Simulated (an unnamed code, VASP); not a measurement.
# Cross-check of ZnSnSb2 between VASP and the unnamed code, part 2 of 2

Aim: how closely do two programs agree when they are given the same cell, functional and k mesh? The cell is taken from a series of runs on this material, whose earlier steps may have relaxed, scaled, displaced or heated it; both programs get it as it stands.

VASP 6.6.1 and the unnamed code.

So far: The structure; VASP: relaxation of cell and atoms, r2SCAN.

**3. The unnamed code: relaxation of cell and atoms, r2SCAN**

Level of this step: the unnamed code beside VASP: Kohn-Sham DFT, plane waves, r2SCAN (unnamed code).

The unnamed code runs on its default PAW (the set named soft_2) files.

The same cell, functional, mesh and smearing now go to the unnamed code, which takes its cutoff from its data sets.

The input, input.yaml:

```yaml
crystal:
  lattice:
    - [-3.1561785708, 3.1561785708, 6.3430764021]
    - [3.1561785708, -3.1561785708, 6.3430764021]
    - [3.1561785708, 3.1561785708, -6.3430764021]
  atoms:
    - { symbol: Zn, position: [0.0, 0.0, 0.0] }
    - { symbol: Zn, position: [0.75, 0.25, 0.5] }
    - { symbol: Sn, position: [0.5, 0.5, 0.0] }
    - { symbol: Sn, position: [0.25, 0.75, 0.5] }
    - { symbol: Sb, position: [0.65081975, 0.625, 0.52581975] }
    - { symbol: Sb, position: [0.375, 0.90081975, 0.02581975] }
    - { symbol: Sb, position: [0.875, 0.34918025, 0.97418025] }
    - { symbol: Sb, position: [0.09918025, 0.125, 0.47418025] }
kpoints:
  mp_grid: { grid: [8, 8, 8] }
hamiltonian:
  xc: r2scan
scf:
  occupations: { method: gaussian, width: 0.1 }
output:
  forces: true
  stress: true
  eigenvalues: true
relax:
  adjacent_minimum: "off"
  f_tol: 0.005
  max_steps: 60
  cell: { stress_tol: 0.03 }
```

Run with:

```console
$ dft run input.yaml --threads 4 --pin off --max-ram 16384MiB --backend cpu --events-out ev --progress --plain --runs-dir out
```

Numbers of over 12 decimals in the logs are rounded to 6 here.

What it wrote:

```text
Engine: dft, aarch64-unknown-linux-gnu
Pseudopotentials: kind: paw
Pseudopotential: Zn, paw, valence charge 12, recommended cutoff 500 eV (meta_gga), Zn.paw
Pseudopotential: Sn, paw, valence charge 14, recommended cutoff 500 eV (meta_gga), Sn.paw
Pseudopotential: Sb, paw, valence charge 15, recommended cutoff 500 eV (meta_gga), Sb.paw
Functional definition: r2SCAN
  parameter k0 = 0.174
  parameter k1 = 0.065
  parameter a1 = 4.9479
  exchange = r2scan_x(k0 = k0, k1 = k1, a1 = a1)
  correlation = r2scan_c
Crystal: 8 atoms, lattice volume = 252.745 Å³
Basis set: ecut = 500 eV, 6459 PW (Γ), exchange–correlation on 240×240×240 points (64 copies of the dense FFT grid, shifted against one another)
Bands: 68, of which v1, the nominal top of the filled ones, is band 56 counted from 1 (55 counted from 0)
Symmetry: 8 space group operations
Space group: I-42d (ITA 122), of the structure as read, at distance tolerance 6.3e-5 Å
k-points: 59 of 512 (time reversal used)
Non-local potential: Zn, projectors of the file, l = 0: 2, l = 1: 2, l = 2: 3, l = 3: 1
Non-local potential: Sn, projectors of the file, l = 0: 2, l = 1: 2, l = 2: 2, l = 3: 2
Non-local potential: Sb, projectors of the file, l = 0: 2, l = 1: 2, l = 2: 2, l = 3: 2
PAW form: soft (Blöchl's): semilocal exchange-correlation on the pseudo side does not see the compensation charge
PAW frozen core: Zn, regenerated for the run's functional (the file was generated under x = pbe(κ = 0.804, μ = 0.219515), c = pbe(β = 0.066725))
PAW frozen core: Sn, regenerated for the run's functional (the file was generated under x = pbe(κ = 0.804, μ = 0.219515), c = pbe(β = 0.066725))
PAW frozen core: Sb, regenerated for the run's functional (the file was generated under x = pbe(κ = 0.804, μ = 0.219515), c = pbe(β = 0.066725))
PAW one-centre angular grid: Zn, 590 points (default); XC on 261 of its mesh's 2673 points in the sphere
PAW one-centre angular grid: Sn, 590 points (default); XC on 249 of its mesh's 2787 points in the sphere
PAW one-centre angular grid: Sb, 590 points (default); XC on 160 Gauss nodes
Initial density: superposition of atomic densities (neutral atoms: chi_scale 0, normalization atom), corrected by the library's trained network
Initial wavefunctions: pseudopotential atomic-orbital guess
Functional: x = r2scan, c = r2scan; τ floored in thin density (d = 2e-4 eV/Å³)
SCF iter   1: F=—  HF=-44726.005543 eV  |F-HF|=—  |Δ(HF+E_count)|=         —  Δρ=9.01e-3  dr2=1.08e-1  dr2_τ=1.27e-2  ethr=1.77e-3  ⟨swp⟩=8.3  Hψ=18126  notcnv=0  defer=9
preconditioner: auto → Resta (q_TF=auto, 2.382 Å⁻¹)  ε∞=4.2  [insulator: Δε(μ)=0.131 eV  Ē_g=9.403 eV  σ=0.100 eV  W_gap=0.61  n_scr=60 (ndim 8)  ℏωp=16.8 eV  f_vac=0.091  D(μ)=0.05/eV (n_scr^D=0)  ε∞_Penn≈4.2]
SCF iter   2: F=—  HF=-44726.016237 eV  |F-HF|=—  |Δ(HF+E_count)|=   1.07e-2  Δρ=2.34e-3  dr2=6.80e-3  dr2_τ=3.98e-4  ethr=9.60e-5  ⟨swp⟩=2.0  Hψ=6435  notcnv=0  defer=307
SCF iter   3: F=—  HF=-44726.012669 eV  |F-HF|=—  |Δ(HF+E_count)|=   3.57e-3  Δρ=2.11e-3  dr2=5.39e-3  dr2_τ=5.53e-5  ethr=6.07e-6  ⟨swp⟩=2.0  Hψ=5166  notcnv=0  defer=307
SCF iter   4: F=—  HF=-44726.012655 eV  |F-HF|=—  |Δ(HF+E_count)|=   1.36e-5  Δρ=8.04e-4  dr2=7.59e-4  dr2_τ=1.23e-5  ethr=4.81e-6  ⟨swp⟩=2.1  Hψ=4246  notcnv=0  defer=307
SCF iter   5: F=—  HF=-44726.012754 eV  |F-HF|=—  |Δ(HF+E_count)|=   9.87e-5  Δρ=1.74e-4  dr2=4.70e-5  dr2_τ=5.54e-7  ethr=6.77e-7  ⟨swp⟩=2.6  Hψ=5489  notcnv=0  defer=307
SCF iter   6: F=—  HF=-44726.012780 eV  |F-HF|=—  |Δ(HF+E_count)|=   2.64e-5  Δρ=3.37e-5  dr2=2.46e-6  dr2_τ=1.64e-8  ethr=4.19e-8  ⟨swp⟩=2.0  Hψ=5240  notcnv=0  defer=307
SCF iter   7: F=—  HF=-44726.012781 eV  |F-HF|=—  |Δ(HF+E_count)|=   1.26e-6  Δρ=7.81e-6  dr2=1.74e-7  dr2_τ=1.43e-9  ethr=2.20e-9  ⟨swp⟩=2.0  Hψ=5240  notcnv=0  defer=307
SCF iter   8: F=-44726.012782 eV  HF=-44726.012782 eV  |F-HF|=3.10e-9  |Δ(HF+E_count)|=   9.81e-8  Δρ=1.96e-6  dr2=1.37e-8  dr2_τ=2.35e-10  ethr=8.93e-11  ⟨swp⟩=11.5  Hψ=19654  notcnv=0
SCF 1 converged in 8 iterations: F = -44726.012782 eV  dr2 = 1.37e-8
  greatest PAW one-centre occupation: 0.993 electrons in one spin orbital (limit 2), on the Sb atom at site 7 (counted from 0), in its partial waves of l = 2
relax step   1: F+E_penalty+E_count = -44726.01278152 eV  Δ(F+E_penalty+E_count) = +0.000e0 eV  max|allowed force component| = 6.754e-3 eV/Å  Δτ_max = 0.0000 Å  P = -0.057 GPa  Ω = 252.745 Å³  (8 SCF iters, dr2 threshold 1.00e-7 eV, accepted)
[...]
relax step   3: F+E_penalty+E_count = -44726.01290326 eV  Δ(F+E_penalty+E_count) = -7.798e-6 eV  max|allowed force component| = 3.688e-4 eV/Å  Δτ_max = 0.0004 Å  P = -0.001 GPa  Ω = 252.428 Å³  energy of the carried Pulay correction = +2.301e-5 eV  (6 SCF iters, dr2 threshold 3.80e-9 eV, accepted)
[...]
relax step   4: F+E_penalty+E_count = -44726.01288040 eV  Δ(F+E_penalty+E_count) = +2.286e-5 eV  max|allowed force component| = 3.705e-4 eV/Å  Δτ_max = 0.0000 Å  P = -0.001 GPa  Ω = 252.428 Å³  stress off target by 1.43e-3 GPa  SCF on the basis re-selected at this cell (its energy is not comparable with the rows above)  (5 SCF iters)
basis re-selected at this cell: Δ(F+E_penalty+E_count) = +2.286e-5 eV, ΔP = -0.000 GPa vs the last step (what re-selecting the basis moved, of the pressure what is left beyond the Pulay correction that the steps carried, after the strain that the cell walked since its last selection, with what the two solves' SCF thresholds leave and, on support functions, any second-order correction that the steps lacked; it is no m [...]
SCF converged after 5 iterations
Free energy (F): -44726.012880 eV
Harris-Foulkes:  -44726.012880 eV  (|F-HF|=5.82e-11)
Internal energy: -44726.012695 eV  (E = F + TS)
E sigma→0 (E₀):  -44726.012788 eV
Entropy (-TS):   -0.000186 eV (-0.023 meV/atom)
Fermi energy:    7.497432 eV
--- Per-component energies (eV) ---
  E_band       = -1111.755962
  E_kinetic    = 1458.762918
  E_local      = -13470.054224  (includes V_loc(G=0)·N_el)
  E_nonlocal   = 2621.055784
  E_hartree    = 6268.914494
  E_xc         = -1503.647444
  E_vxc        = -723.726908  (∫ρ·V_xc dr)
  E_paw        = -30430.245422  (= ΣΔE_a)
  E_vpaw       = -3582.618415  (= ΣTr[D̂ρ^β])
  E_aug_tail   = -0.000119  (compensation charges beyond the density's cutoff)
  E_vtau       = 46.995744  (kinetic-family band-sum trace: ∫τ·v_τ [+ j·A + Jᵃ·Aᵃ] dr)
  E_ewald      = -9673.928232
  E_core_change = 3.129550  (= ΣΔE_core)
  E_smearing   = -0.000186  (= −TS)
  E_closure    = -0.000000  (closes the sum)
  Σ components = -44726.012880   (vs F -44726.012880, Δ=0.00e0)
--- Forces (eV/Å), atoms counted from 1 ---
  atom   1  Zn    -0.00000000    -0.00000000     0.00000000
  atom   2  Zn    -0.00000000    -0.00000000     0.00000000
  atom   3  Sn    -0.00000000     0.00000000    -0.00000000
  atom   4  Sn    -0.00000000     0.00000000     0.00000000
  atom   5  Sb     0.00000000    -0.00037051    -0.00000000
  atom   6  Sb    -0.00037051    -0.00000000    -0.00000000
  atom   7  Sb     0.00037051     0.00000000    -0.00000000
  atom   8  Sb     0.00000000     0.00037051    -0.00000000
  max |Σ_I F_I| component: 9.89e-17 eV/Å
--- Stress (GPa, compression-positive) ---
       -0.001433      -0.000000      -0.000000
       -0.000000      -0.001433       0.000000
       -0.000000       0.000000      -0.000857
  P = ⅓ Tr σ = -0.0012 GPa (-0.012 kbar)
--- Band table (eV; the first three rows and the last of 59) ---
  k-point 0: bands = [... 52 lower, 4.9001, 7.3791, 7.3847, 7.3847, 7.5605, 8.3241, 8.6494, 9.9387, ... 8 higher]
  k-point 1: bands = [... 52 lower, 5.0703, 5.9846, 6.9690, 7.3207, 8.4811, 8.5078, 9.3042, 9.9953, ... 8 higher]
  k-point 2: bands = [... 52 lower, 5.4035, 5.5971, 6.1199, 7.1186, 8.6407, 8.7834, 9.8208, 10.1421, ... 8 higher]
  k-point 58: bands = [... 52 lower, 5.6167, 5.6167, 5.9846, 5.9846, 8.0806, 8.0806, 8.6705, 8.6705, ... 8 higher]
--- Relaxed structure (3 steps of the walk, 3 accepted, 1 SCFs on fresh bases) ---
  F+E_penalty+E_count = -44726.01288040 eV   max|allowed force component| = 3.705e-4 eV/Å   (the final SCF, on the basis selected at the relaxed cell)
  cell:  # Å, volume = 252.4275 Å³
    - [-3.156062, 3.156062, 6.335571]
    - [3.156062, -3.156062, 6.335571]
    - [3.156062, 3.156062, -6.335571]
  atoms:
    - { symbol: Zn, position: [0, 0, 0] }
    - { symbol: Zn, position: [0.75, 0.250000, 0.5] }
    - { symbol: Sn, position: [0.500000, 0.500000, 0] }
    - { symbol: Sn, position: [0.250000, 0.75, 0.5] }
    - { symbol: Sb, position: [0.650976, 0.625000, 0.525976] }
    - { symbol: Sb, position: [0.375, 0.900976, 0.025976] }
    - { symbol: Sb, position: [0.875, 0.349024, 0.974024] }
    - { symbol: Sb, position: [0.099024, 0.125000, 0.474024] }
```

Wall time 3.1 min (4 threads of Arm Neoverse V2, shared host); peak memory 2 GiB.

In the SCF lines HF is the Harris–Foulkes energy and dr2 the Hartree energy of the density residual, in eV; the loop may stop once dr2 is under the threshold and the program's other checks hold. Hψ counts applications of the Hamiltonian.

**4. Comparison**

Known differences besides the potentials themselves: VASP keeps PBE cores, the unnamed code makes them for the functional; the data sets hold 112 valence electrons in the unnamed code (on its default PAW (the set named soft_2) files) and 72 in VASP; the cutoff is 500 eV in the unnamed code and 550 eV in VASP; the unnamed code adds a Pulay correction to the stress that steers its cell, VASP none. Total energies have different zeros and are not compared.

Both answers:

| quantity | unnamed code | VASP | difference |
| --- | --- | --- | --- |
| volume (Å³) | 252.43 | 252.71 | -0.11 % |
| edge a after relaxation, in the typed setting (Å) | 7.750 | 7.753 | -0.04 % |

**5. What came out**

```yaml
difference_in_volume_relaxation_of_cell_and_atoms_r2scan: -0.11 %
```

The difference in volume is -0.11 % (relaxation of cell and atoms, r2SCAN), within the 1.2 % picked in this series as the mark of a large difference, as far as the stopping tolerances let one tell. The data sets hold unlike numbers of valence electrons (112 in the unnamed code and 72 in VASP), so part of the differences may come from the potentials. How closely two codes agree says nothing of how well the functional describes the real material.

[Lines on the potential files, build, host, timing and source positions are cut from VASP's logs without a mark.]

[Logs are printed without paths, hosts, clocks, repeated set-up lines and the standing remarks that a program may print on its own settings, such as how far it seeks lower states.]

[Hosts, paths, dates, database ids (printed as entryN), source tags and the programs' standing remarks are cut or masked in the printed files.]

[VASP runs that did not converge can be left out without a line of their own.]
